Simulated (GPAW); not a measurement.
## FeI2: single point with PBE

Crystal: FeI2.

```xyz
3
Lattice="4.0400 0.0000 0.0000 -2.0200 3.4987 0.0000 0.0000 0.0000 6.7500" Properties=species:S:1:pos:R:3 pbc="T T T"
I     2.0200    1.1662    5.0625
I     0.0000    2.3325    1.6875
Fe    0.0000    0.0000    0.0000
```

```json
{
  "Program": "GPAW 26.7.0",
  "Task": "single point",
  "Functional": "PBE",
  "Potentials or basis": "GPAW PAW data sets (gpaw-data 1.2.1)",
  "Cutoff": "600 eV",
  "Basis": "pw",
  "k mesh": "8 × 8 × 4",
  "Occupations": "gaussian, width 0.019 eV",
  "Spin": "collinear spin, ferromagnetic start",
  "Starting moments": "[0.0, 0.0, 3.0] μB"
}
```

- Pressure: -1.1 GPa
- Largest force: 0.561 eV/Å
- Band gap on the k mesh: none (metal or under the smearing width)
- Net moment: 4.00 μB per cell
- Site moments: I +0.13; Fe +3.33 μB

Forces in eV/Å, atoms in the order of the input:
```
I    0.000  0.000  0.561
I    0.000  0.000 -0.561
Fe   0.000  0.000  0.000
```

Stress tensor (GPa, compression positive):
```
-0.91  0.00  0.00
 0.00 -0.91  0.00
 0.00  0.00 -1.34
```

Levels at points of the mesh, in eV from the Fermi level:
Spin up:
```tsv
k point	band 11	band 12	band 13	band 14	band 15	band 16
(0.00, 0.00, 0.00)	-1.19	-0.61	-0.61	2.58	3.89	5.99
(0.00, 0.00, 0.50)	-1.33	-0.44	-0.44	3.92	4.04	5.75
(0.50, 0.50, 0.00)	-2.59	-1.25	-0.61	2.57	4.28	4.92
(0.50, 0.50, 0.50)	-2.34	-0.99	-0.94	2.19	3.97	4.82
```
Spin down:
```tsv
k point	band 6	band 7	band 8	band 9	band 10	band 11	band 12	band 13
(0.00, 0.00, 0.00)	-1.11	-1.02	-1.02	-0.28	-0.28	0.24	1.30	1.30
(0.00, 0.00, 0.50)	-2.13	-1.16	-1.16	-0.28	-0.28	0.31	1.43	1.43
(0.50, 0.50, 0.00)	-2.63	-2.41	-2.28	-0.35	0.18	0.48	1.16	1.28
(0.50, 0.50, 0.50)	-2.47	-2.26	-2.17	-0.37	0.17	0.49	1.07	1.40
```

It took 4.2 min on 1 thread of Arm Neoverse N1, on a shared host, peak memory 0.29 GiB.

Caveat: the cell's inner coordinates are idealised or old, which leaves forces on the atoms; this functional lacks dispersion, which binds the layers, so the pressure and a relaxed spacing across them are unreliable; semilocal functionals often make such compounds metallic where correlation or magnetic order opens a gap, which also shifts bond lengths. Spin-orbit coupling is left out, which matters for the levels of I.
